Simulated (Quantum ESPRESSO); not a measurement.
# YbSn3 (Pm-3m) in Quantum ESPRESSO: band structure with BEEF-vdW

Aim: the band structure of YbSn3 with BEEF-vdW.

Everything below comes from runs of Quantum ESPRESSO 7.5. Logs are shortened: lines on timing, memory, paths and dates and some standing lists are left out, and cuts for length are marked.

### Step 1. Starting point

Symmetry: Pm-3m, No. 221, cubic system. Conventional cell: a = 4.861 Å, b = 4.861 Å, c = 4.861 Å, α = 90.00°, β = 90.00°, γ = 90.00°. Around Yb (site symmetry m-3m) lie 12 Sn at 3.44 Å. Around Sn (site symmetry 4/mmm) lie 4 Yb at 3.44 Å and 8 Sn at 3.44 Å.

### Step 2. Band structure, BEEF-vdW, collinear spin, ferromagnetic start

File pw.in:

```
&CONTROL
  calculation = 'scf'
  prefix = 'pwscf'
  outdir = './tmp'
  pseudo_dir = './pseudo'
  tprnfor = .true.
  tstress = .true.
  disk_io = 'low'
/
&SYSTEM
  ibrav = 0
  nat = 4
  ntyp = 2
  ecutwfc = 60
  ecutrho = 480
  nbnd = 47
  input_dft = 'beef-vdw'
  occupations = 'smearing'
  smearing = 'fd'
  degauss = 0.00367493
  nspin = 2
  starting_magnetization(1) = 0.0417
  starting_magnetization(2) = 0
/
&ELECTRONS
  conv_thr = 8d-10
  electron_maxstep = 120
  mixing_beta = 0.3
/
ATOMIC_SPECIES
Yb   173.0540 Yb.paw.z_24.atompaw.wentzcovitch.v1.2.upf
Sn   118.7100 Sn_pbe_v1.uspp.F.UPF
CELL_PARAMETERS bohr
   9.1859586918    0.0000000000    0.0000000000
   0.0000000000    9.1859586918    0.0000000000
   0.0000000000    0.0000000000    9.1859586918
ATOMIC_POSITIONS bohr
Yb     0.0000000000    0.0000000000    0.0000000000
Sn     4.5929793459    4.5929793459    0.0000000000
Sn     4.5929793459    0.0000000000    4.5929793459
Sn     0.0000000000    4.5929793459    4.5929793459
K_POINTS automatic
6 6 6 0 0 0
```

File bands.in:

```
&CONTROL
  calculation = 'bands'
  prefix = 'pwscf'
  outdir = './tmp'
  pseudo_dir = './pseudo'
  disk_io = 'low'
  verbosity = 'high'
/
&SYSTEM
  ibrav = 0
  nat = 4
  ntyp = 2
  ecutwfc = 60
  ecutrho = 480
  nbnd = 47
  input_dft = 'beef-vdw'
  occupations = 'smearing'
  smearing = 'fd'
  degauss = 0.00367493
  nspin = 2
  starting_magnetization(1) = 0.0417
  starting_magnetization(2) = 0
/
&ELECTRONS
  conv_thr = 1d-08
  electron_maxstep = 120
  mixing_beta = 0.3
  diago_full_acc = .true.
/
ATOMIC_SPECIES
Yb   173.0540 Yb.paw.z_24.atompaw.wentzcovitch.v1.2.upf
Sn   118.7100 Sn_pbe_v1.uspp.F.UPF
CELL_PARAMETERS bohr
   9.1859586918    0.0000000000    0.0000000000
   0.0000000000    9.1859586918    0.0000000000
   0.0000000000    0.0000000000    9.1859586918
ATOMIC_POSITIONS bohr
Yb     0.0000000000    0.0000000000    0.0000000000
Sn     4.5929793459    4.5929793459    0.0000000000
Sn     4.5929793459    0.0000000000    4.5929793459
Sn     0.0000000000    4.5929793459    4.5929793459
K_POINTS crystal
60
 0.0000000000  0.0000000000  0.0000000000 1
 0.0000000000  0.0714285714  0.0000000000 1
 0.0000000000  0.1428571429  0.0000000000 1
 0.0000000000  0.2142857143  0.0000000000 1
 0.0000000000  0.2857142857  0.0000000000 1
 0.0000000000  0.3571428571  0.0000000000 1
 0.0000000000  0.4285714286  0.0000000000 1
 0.0000000000  0.5000000000  0.0000000000 1
 0.0714285714  0.5000000000  0.0000000000 1
 0.1428571429  0.5000000000  0.0000000000 1
 0.2142857143  0.5000000000  0.0000000000 1
 0.2857142857  0.5000000000  0.0000000000 1
 0.3571428571  0.5000000000  0.0000000000 1
 0.4285714286  0.5000000000  0.0000000000 1
 0.5000000000  0.5000000000  0.0000000000 1
 0.4545454545  0.4545454545  0.0000000000 1
 0.4090909091  0.4090909091  0.0000000000 1
 0.3636363636  0.3636363636  0.0000000000 1
 0.3181818182  0.3181818182  0.0000000000 1
 0.2727272727  0.2727272727  0.0000000000 1
 0.2272727273  0.2272727273  0.0000000000 1
 0.1818181818  0.1818181818  0.0000000000 1
 0.1363636364  0.1363636364  0.0000000000 1
 0.0909090909  0.0909090909  0.0000000000 1
 0.0454545455  0.0454545455  0.0000000000 1
 0.0000000000  0.0000000000  0.0000000000 1
 0.0357142857  0.0357142857  0.0357142857 1
 0.0714285714  0.0714285714  0.0714285714 1
 0.1071428571  0.1071428571  0.1071428571 1
 0.1428571429  0.1428571429  0.1428571429 1
 0.1785714286  0.1785714286  0.1785714286 1
 0.2142857143  0.2142857143  0.2142857143 1
 0.2500000000  0.2500000000  0.2500000000 1
 0.2857142857  0.2857142857  0.2857142857 1
 0.3214285714  0.3214285714  0.3214285714 1
 0.3571428571  0.3571428571  0.3571428571 1
 0.3928571429  0.3928571429  0.3928571429 1
 0.4285714286  0.4285714286  0.4285714286 1
 0.4642857143  0.4642857143  0.4642857143 1
 0.5000000000  0.5000000000  0.5000000000 1
 0.4545454545  0.5000000000  0.4545454545 1
 0.4090909091  0.5000000000  0.4090909091 1
 0.3636363636  0.5000000000  0.3636363636 1
 0.3181818182  0.5000000000  0.3181818182 1
 0.2727272727  0.5000000000  0.2727272727 1
 0.2272727273  0.5000000000  0.2272727273 1
 0.1818181818  0.5000000000  0.1818181818 1
 0.1363636364  0.5000000000  0.1363636364 1
 0.0909090909  0.5000000000  0.0909090909 1
 0.0454545455  0.5000000000  0.0454545455 1
 0.0000000000  0.5000000000  0.0000000000 1
 0.5000000000  0.5000000000  0.0000000000 1
 0.5000000000  0.5000000000  0.0625000000 1
 0.5000000000  0.5000000000  0.1250000000 1
 0.5000000000  0.5000000000  0.1875000000 1
 0.5000000000  0.5000000000  0.2500000000 1
 0.5000000000  0.5000000000  0.3125000000 1
 0.5000000000  0.5000000000  0.3750000000 1
 0.5000000000  0.5000000000  0.4375000000 1
 0.5000000000  0.5000000000  0.5000000000 1
```

Potentials or basis: SSSP 1.3 efficiency PBE.

Started as:

```bash
$ OMP_NUM_THREADS=1 pw.x -in pw.in > pw.out
$ OMP_NUM_THREADS=1 pw.x -in bands.in > bands.out
```

pw.out:

```text
This program is part of the open-source Quantum ESPRESSO suite
     for quantum simulation of materials; please cite
         "P. Giannozzi et al., J. Phys.:Condens. Matter 21 395502 (2009);
         "P. Giannozzi et al., J. Phys.:Condens. Matter 29 465901 (2017);
         "P. Giannozzi et al., J. Chem. Phys. 152 154105 (2020);
     in publications or presentations arising from this work. More details at

     file Yb.paw.z_24.atompaw.wentzcovitch.v1.2.upf: wavefunction(s)  6S 0P 5D 0D 4F 0F renormalized

     **************************************************************************
     Initializing libbeef V0.1.2 with the BEEF-vdW functional.
     Citation: Wellendorff et al., PRB 85, 235149 (2012).
     **************************************************************************

     IMPORTANT: XC functional enforced from input :
     Exchange-correlation= BEEF-VDW
                           (   1   4  43  14   2   0   0)
     Any further DFT definition will be discarded
     Please, verify this is what you really want

     Message from routine setup:
     using ibrav=0 with symmetry is DISCOURAGED, use correct ibrav instead

     G-vector sticks info
     --------------------
     sticks:   dense  smooth     PW     G-vecs:    dense   smooth      PW
     Sum        3233    1609    473               137545    48501    7521

     Using Slab Decomposition

     bravais-lattice index     =            0
     lattice parameter (alat)  =       9.1860  a.u.
     unit-cell volume          =     775.1281 (a.u.)^3
     number of atoms/cell      =            4
     number of atomic types    =            2
     number of electrons       =        66.00
     number of Kohn-Sham states=           47
     kinetic-energy cutoff     =      60.0000  Ry
     charge density cutoff     =     480.0000  Ry
     scf convergence threshold =      8.0E-10
     mixing beta               =       0.3000
     number of iterations used =            8  plain     mixing
     Exchange-correlation= BEEF-VDW
                           (   1   4  43  14   2   0   0)

     celldm(1)=   9.185959  celldm(2)=   0.000000  celldm(3)=   0.000000
     celldm(4)=   0.000000  celldm(5)=   0.000000  celldm(6)=   0.000000

     crystal axes: (cart. coord. in units of alat)
               a(1) = (   1.000000   0.000000   0.000000 )
               a(2) = (   0.000000   1.000000   0.000000 )
               a(3) = (   0.000000   0.000000   1.000000 )

     reciprocal axes: (cart. coord. in units 2 pi/alat)
[... 128 lines left out ...]
     ethr =  1.00E-02,  avg # of iterations =  5.8

     total energy              =   -1434.64664297 Ry
     estimated scf accuracy    <     135.99791801 Ry
[... 404 lines left out ...]
     iteration # 42     ecut=    60.00 Ry     beta= 0.30
     Davidson diagonalization with overlap
     ethr =  1.54E-10,  avg # of iterations =  2.0

     Magnetic moment per site  (integrated on atomic sphere of radius R)
     atom   1 (R=0.292)  charge= 22.4784  magn=  0.0000
     atom   2 (R=0.292)  charge= 12.8283  magn= -0.0000
     atom   3 (R=0.292)  charge= 12.8283  magn= -0.0000
     atom   4 (R=0.292)  charge= 12.8283  magn= -0.0000

     End of self-consistent calculation

 ------ SPIN UP ------------

          k = 0.0000 0.0000 0.0000 (  6043 PWs)   bands (ev):

   -40.8333 -13.1498 -13.1498 -13.1498 -10.8510 -10.8472 -10.8472 -10.8472
   -10.7500 -10.7500 -10.7390 -10.7390 -10.7222 -10.7222 -10.7222 -10.6674
   -10.6674 -10.6674 -10.6441   0.9897   5.9446   5.9446   8.4607   8.4607
     8.4607  10.4710  10.4710  10.4710  10.5303  10.5858  10.5858  10.5858
    12.1997  13.1465  13.1465  13.1465  13.6982  13.6982  13.6982  13.8686
    13.8686  15.4574  15.4574  15.4574  19.4213  19.8257  19.8257
[... 156 lines left out ...]
   -40.8331 -13.1595 -13.1595 -13.1581 -10.8077 -10.8077 -10.8069 -10.7790
   -10.7790 -10.7735 -10.7654 -10.7490 -10.7447 -10.7447 -10.7091 -10.7063
   -10.6674 -10.6648 -10.6648   3.9457   4.1138   4.1138   7.3902   7.5786
     8.3136   8.3136  10.5286  10.5286  10.5335  10.5422  10.5422  10.5449
    10.5546  11.9903  14.6214  14.6214  14.7370  15.0252  15.2771  15.5546
    16.4782  16.9036  16.9036  17.1044  19.8438  19.8438  21.3948

          k =-0.5000-0.5000-0.5000 (  6008 PWs)   bands (ev):

   -40.8331 -13.1585 -13.1585 -13.1585 -10.8114 -10.8114 -10.8114 -10.7811
   -10.7811 -10.7811 -10.7719 -10.7444 -10.7444 -10.7444 -10.7065 -10.7065
   -10.6597 -10.6597 -10.6597   4.2115   4.2115   4.2115   6.7661   7.9240
     7.9240   7.9240  10.5295  10.5295  10.5295  10.5427  10.5427  10.5427
    10.5540  11.3415  15.0795  15.0795  15.5887  15.5887  15.5887  16.5715
    16.5715  16.5715  16.5722  16.5722  20.9958  20.9959  20.9959

 ------ SPIN DOWN ----------

          k = 0.0000 0.0000 0.0000 (  6043 PWs)   bands (ev):

   -40.8333 -13.1498 -13.1498 -13.1498 -10.8510 -10.8472 -10.8472 -10.8472
   -10.7500 -10.7500 -10.7390 -10.7390 -10.7222 -10.7222 -10.7222 -10.6674
   -10.6674 -10.6674 -10.6441   0.9897   5.9446   5.9446   8.4607   8.4607
     8.4607  10.4710  10.4710  10.4710  10.5303  10.5858  10.5858  10.5858
    12.1998  13.1465  13.1465  13.1465  13.6982  13.6982  13.6982  13.8686
    13.8686  15.4574  15.4574  15.4574  19.4213  19.8257  19.8257
[... 156 lines left out ...]
   -40.8331 -13.1595 -13.1595 -13.1581 -10.8077 -10.8077 -10.8069 -10.7790
   -10.7790 -10.7735 -10.7654 -10.7490 -10.7447 -10.7447 -10.7091 -10.7063
   -10.6674 -10.6648 -10.6648   3.9457   4.1138   4.1138   7.3902   7.5786
     8.3136   8.3136  10.5286  10.5286  10.5335  10.5422  10.5422  10.5449
    10.5546  11.9904  14.6214  14.6214  14.7370  15.0253  15.2771  15.5546
    16.4782  16.9036  16.9036  17.1044  19.8438  19.8438  20.7114

          k =-0.5000-0.5000-0.5000 (  6008 PWs)   bands (ev):

   -40.8331 -13.1585 -13.1585 -13.1585 -10.8114 -10.8114 -10.8114 -10.7811
   -10.7811 -10.7811 -10.7719 -10.7444 -10.7444 -10.7444 -10.7065 -10.7065
   -10.6597 -10.6597 -10.6597   4.2115   4.2115   4.2115   6.7661   7.9240
     7.9240   7.9240  10.5296  10.5296  10.5296  10.5427  10.5427  10.5427
    10.5540  11.3415  15.0795  15.0795  15.5887  15.5887  15.5887  16.5715
    16.5715  16.5715  16.5722  16.5722  20.9959  20.9959  20.9960

     the Fermi energy is    10.9901 ev

!    total energy              =   -1525.25953184 Ry
     estimated scf accuracy    <          1.5E-10 Ry
     smearing contrib. (-TS)   =      -0.00130135 Ry
     internal energy E=F+TS    =   -1525.25823049 Ry

     The total energy is F=E-TS. E is the sum of the following terms:
     one-electron contribution =    -565.31289716 Ry
     hartree contribution      =     293.18653839 Ry
     xc contribution           =    -187.28486081 Ry
     ewald contribution        =    -561.94711603 Ry
     one-center paw contrib.   =    -503.89989487 Ry

     total magnetization       =     0.00 Bohr mag/cell
     absolute magnetization    =     0.00 Bohr mag/cell

     convergence has been achieved in  42 iterations

     Forces acting on atoms (cartesian axes, Ry/au):

     atom    1 type  1   force =     0.00000000    0.00000000    0.00000000
     atom    2 type  2   force =     0.00000000    0.00000000    0.00000000
     atom    3 type  2   force =     0.00000000    0.00000000    0.00000000
     atom    4 type  2   force =     0.00000000    0.00000000    0.00000000

     Total force =     0.000000     Total SCF correction =     0.000000

     Computing stress (Cartesian axis) and pressure

          total   stress  (Ry/bohr**3)                   (kbar)     P=      -23.49
  -0.00015968   0.00000000   0.00000000          -23.49        0.00        0.00
   0.00000000  -0.00015968   0.00000000            0.00      -23.49        0.00
   0.00000000   0.00000000  -0.00015968            0.00        0.00      -23.49

=------------------------------------------------------------------------------=
   JOB DONE.
=------------------------------------------------------------------------------=
```

It took 22 min on 1 thread of AMD EPYC 7B13 (Zen 3), shared host; peak memory 1.5 GiB.

What came out:

| Property | Result |
| --- | --- |
| Free energy | -20752.2131 eV |
| Pressure | -2.3 GPa |
| Band gap on the k mesh | none (metal or under the smearing width) |
| Net moment | 0.00 μB per cell |
| Absolute moment | 0.00 μB per cell |
| Valence electrons inside the program's atomic spheres | Yb 22.48; Sn 12.83 |

Levels at the corners of the path, in eV from the Fermi level:
Spin up:
```tsv
point	band 31	band 32	band 33	band 34	band 35	band 36
Γ	-0.40	-0.40	1.21	2.16	2.16	2.16
X	-0.44	-0.40	-0.22	0.17	0.17	0.94
M	-0.45	-0.44	-0.44	0.32	0.74	0.74
Γ	-0.40	-0.40	1.21	2.16	2.16	2.16
R	-0.45	-0.45	-0.44	0.35	4.09	4.09
X	-0.44	-0.40	-0.22	0.17	0.17	0.94
M	-0.45	-0.44	-0.44	0.32	0.74	0.74
R	-0.45	-0.45	-0.44	0.35	4.09	4.09
```
Spin down:
| point | band 29 | band 30 | band 31 | band 32 | band 33 | band 34 | band 35 | band 36 | band 37 | band 38 |
| --- | --- | --- | --- | --- | --- | --- | --- | --- | --- | --- |
| Γ | -0.46 | -0.40 | -0.40 | -0.40 | 1.21 | 2.16 | 2.16 | 2.16 | 2.71 | 2.71 |
| X | -0.46 | -0.44 | -0.44 | -0.40 | -0.22 | 0.17 | 0.17 | 0.94 | 2.95 | 3.11 |
| M | -0.53 | -0.45 | -0.45 | -0.44 | -0.44 | 0.32 | 0.74 | 0.74 | 2.58 | 3.16 |
| Γ | -0.46 | -0.40 | -0.40 | -0.40 | 1.21 | 2.16 | 2.16 | 2.16 | 2.71 | 2.71 |
| R | -0.46 | -0.45 | -0.45 | -0.45 | -0.44 | 0.35 | 4.09 | 4.09 | 4.60 | 4.60 |
| X | -0.46 | -0.44 | -0.44 | -0.40 | -0.22 | 0.17 | 0.17 | 0.94 | 2.95 | 3.11 |
| M | -0.53 | -0.45 | -0.45 | -0.44 | -0.44 | 0.32 | 0.74 | 0.74 | 2.58 | 3.16 |
| R | -0.46 | -0.45 | -0.45 | -0.45 | -0.44 | 0.35 | 4.09 | 4.09 | 4.60 | 4.60 |

Caveat: the potentials were made for another functional, which shifts forces and pressure; spin-orbit coupling is left out, which moves the levels of the heavy elements; without U or exact exchange the f levels are misplaced, which can shift volumes.
